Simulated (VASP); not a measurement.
Crystal: GeI2.

```xyz
3
Lattice="4.1300 0.0000 0.0000 -2.0650 3.5767 0.0000 0.0000 0.0000 6.7900" Properties=species:S:1:pos:R:3 pbc="T T T"
I     2.0650    1.1922    5.0925
I     0.0000    2.3845    1.6975
Ge    0.0000    0.0000    0.0000
```

```yaml
Program: VASP 6.6.1
Task: relaxation of cell and atoms
Functional: PBEsol
Dispersion: D3
Potentials_or_basis: VASP PAW PBE potentials, release 64 (I, Ge_d)
Cutoff: 600 eV
k_mesh: 8 × 8 × 4
Occupations: fermi-dirac, width 0.05 eV
Spin: no spin polarisation
```

At the start: pressure 1.2 GPa; volume 33.43 Å³/atom.

Q: How do energy, volume and symmetry change on relaxing?

A: Over 10 steps the energy falls by 6.5 meV/atom and the volume is 33.72 Å³/atom (+0.9 %); space group P-3m1 (No. 164, to 0.05 Å).

Step by step:
| step | energy change (eV) | largest force (eV/Å) | pressure (GPa) | volume (Å³) |
| --- | --- | --- | --- | --- |
| 1 | 0.0000 | 0.3105 | 1.23 | 100.30 |
| 2 | -0.0147 | 0.0283 | -0.36 | 104.09 |
| 3 | -0.0154 | 0.0762 | -0.10 | 103.41 |
| 4 | -0.0162 | 0.0682 | -0.11 | 103.18 |
| 5 | -0.0179 | 0.0440 | -0.06 | 102.51 |
| 6 | -0.0192 | 0.0069 | 0.04 | 101.19 |
| 7 | -0.0195 | 0.0155 | -0.04 | 101.31 |
| 8 | -0.0195 | 0.0156 | -0.05 | 101.31 |
| 9 | -0.0194 | 0.0162 | 0.11 | 100.91 |
| 10 | -0.0195 | 0.0044 | 0.01 | 101.17 |

Final structure:
```cif
data_structure
_symmetry_space_group_name_H-M 'P 1'
_symmetry_Int_Tables_number 1
_cell_length_a 4.1656
_cell_length_b 4.1656
_cell_length_c 6.7322
_cell_angle_alpha 90.000
_cell_angle_beta 90.000
_cell_angle_gamma 120.000
_cell_volume 101.17
loop_
_atom_site_label
_atom_site_type_symbol
_atom_site_fract_x
_atom_site_fract_y
_atom_site_fract_z
_atom_site_occupancy
I1 I 0.66667 0.33333 0.74215 1
I2 I 0.33333 0.66667 0.25785 1
Ge1 Ge 0.00000 0.00000 0.00000 1
```

Caveat: the PAW data sets were made with another functional, which shifts forces and pressure a little.

Timing: the PBEsol+D3 cell relaxation behind this (3 atoms in its input) took 3.2 min (wall time) on one MPI rank of AMD EPYC 9R45 (Zen 5). The command was `mpirun -np 1 vasp_std > vasp.out`. The host was shared with other jobs.
